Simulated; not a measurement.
**CaAlSiH (P3m1), axial (c/a) deformation path**

Method: DFT LDA, scalar-relativistic, plane waves, PAW. Settings: plane waves to 420 eV, k-mesh 12×12×8 (Γ-centred), Gaussian smearing 0.03 eV. No spin polarisation. Energies are free energies at this smearing, counted from the undisturbed cell; pressure is positive in compression.

Reference structure (as given, not relaxed at this level; it stands at -3.7 GPa, and it needn't be the usual structure):

```
Ca Al Si H
1.0
     4.14328    0.00000    0.00000
    -2.07164    3.58819    0.00000
     0.00000    0.00000    4.69823
Ca Al Si H
1 1 1 1
Direct
  0.00000 0.00000 0.99992
  0.66667 0.33333 0.45711
  0.33333 0.66667 0.56589
  0.66667 0.33333 0.08378
```

At fixed volume and fractional coordinates, lengths along (0.000, 0.000, 1.000) are scaled against those across it; ρ is that ratio over its starting value.

| ρ | ΔE (meV/atom) | pressure (GPa) | gap on the mesh (eV) |
| --- | --- | --- | --- |
| 0.850 | 97.0 | -5.3 | 0.18 |
| 0.920 | 27.2 | -4.9 | 0.17 |
| 0.960 | 7.3 | -4.3 | 0.21 |
| 1.000 | 0.0 | -3.7 | 0.26 |
| 1.100 | 27.8 | -1.3 | 0.55 |
| 1.200 | 108.1 | ? | ? |

Task: Give the withheld values.

Result: pressure (GPa) at ρ = 1.200: 1.6; gap on the mesh (eV) at ρ = 1.200: 0.07.

Cost: 5 of the runs behind this (LDA single point; inputs of 4 atoms) took 12 to 13 s of wall time each (median 12 s), on one thread (processor not recorded). The program was a development build.
